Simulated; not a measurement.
# LaTe: further runs on the relaxed cell

One table from this session's results is given with a row withheld; the runs are named, their logs left out.

Program: an electronic-structure code. Level of theory: DFT PBE, scalar-relativistic, plane waves, PAW. These are calculated values, not measurements.

1 further run of the same task is left out (set aside as unsound or not needed).

## The system as given

It takes space group Fm-3m (No. 225, cubic). Conventional cell: a = 6.488 Å, b = 6.488 Å, c = 6.488 Å, α = 90.00°, β = 90.00°, γ = 90.00°. La (site symmetry m-3m) has 6 Te at 3.24 Å as nearest neighbours. Te (site symmetry m-3m) is surrounded by 6 La at 3.24 Å.

As a file:

```xyz
2
Lattice="0.0000 3.2441 3.2441 3.2441 0.0000 3.2441 3.2441 3.2441 0.0000" Properties=species:S:1:pos:R:3 pbc="T T T"
La    0.0000    0.0000    0.0000
Te    3.2441    3.2441    3.2441
```

It is the result of an earlier relaxation at this level (volume 34.14 Å³/atom; gap on the mesh: none (metal)).

Set-up of the first run:

input.yaml reads:

```yaml
crystal:
  lattice:
    - [0.0, 3.2441131703, 3.2441131703]
    - [3.2441131703, 0.0, 3.2441131703]
    - [3.2441131703, 3.2441131703, 0.0]
  atoms:
    - { symbol: La, position: [0.0, 0.0, 0.0] }
    - { symbol: Te, position: [0.5, 0.5, 0.5] }
basis:
  ecutwfc: 420
kpoints:
  mp_grid: { grid: [12, 12, 12] }
  band_path:
    path:
      - [[0.0, 0.0, 0.0], [0.5, 0.0, 0.5], [0.625, 0.25, 0.625]]
      - [[0.375, 0.375, 0.75], [0.0, 0.0, 0.0], [0.5, 0.5, 0.5], [0.5, 0.25, 0.75], [0.5, 0.0, 0.5]]
    npoints: 14
hamiltonian:
  xc: pbe
scf:
  occupations: { method: gaussian, width: 0.1 }
  n_extra_bands: 6
output:
  forces: true
  stress: true
  eigenvalues: true
  populations: true
  dos: { projected: true, de: 0.02, nscf_kmesh: { grid: [18, 18, 18] } }
  bader: true
  write_density: true
  write_potential: true
  elf: true
  volumetric_format: npy
```

On the command line:

```
$ dft run input.yaml --threads 1 --pin off --max-ram 2560MiB --backend cpu --events-out ev --progress --plain --runs-dir out
```

Among the steps run: Bands, states and charges; The cell as listed, for comparison; Volume × 0.97; Point at V/V0 = 1.03; Volume × 0.94; Volume × 1.06; The cell scaled to 0.91 of its volume; Volume × 1.10; The cell scaled to 0.88 of its volume.

One table of the session follows, with a row left open; its other results are not shown here.

It belongs to the step «Fit of the equation of state». 

| volume (Å³/atom) | energy above the lowest point (meV/atom) | pressure (GPa) |
| --- | --- | --- |
| 30.045 | 104.7 | 9.28 |
| 31.069 | 55.1 | 6.34 |
| 32.093 | 22.8 | 3.85 |
| 33.118 | 5.2 | 1.74 |
| 34.142 | 0.0 | -0.04 |
| 35.166 | 5.3 | -1.55 |
| 36.190 | ? | ? |
| 37.556 | 49.9 | -4.22 |

Estimate the missing values for volume (Å³/atom) = 36.190.

Worked estimate for «energy above the lowest point (meV/atom)». A straight line through the neighbours (35.166, 5.3) and (37.556, 49.9) gives 5.3 + (49.9 − 5.3) × (36.190 − 35.166) / (37.556 − 35.166) = 24.4; a parabola fitted to 3 rows on both sides gives 18.9.

As computed: energy above the lowest point (meV/atom): 19.5; pressure (GPa): -2.82. In «energy above the lowest point (meV/atom)» the line misses by +4.9 and the parabola by -0.6.

Wall times with 2 atoms in the input, where recorded: PBE single point (9 runs), 4.3 to 24 s each; PBE cell relaxation, 22 s. They ran on one thread of Intel Xeon Platinum 8375C (Ice Lake). Each time covers all that its run computed. The hosts were shared, and the program was a development build.
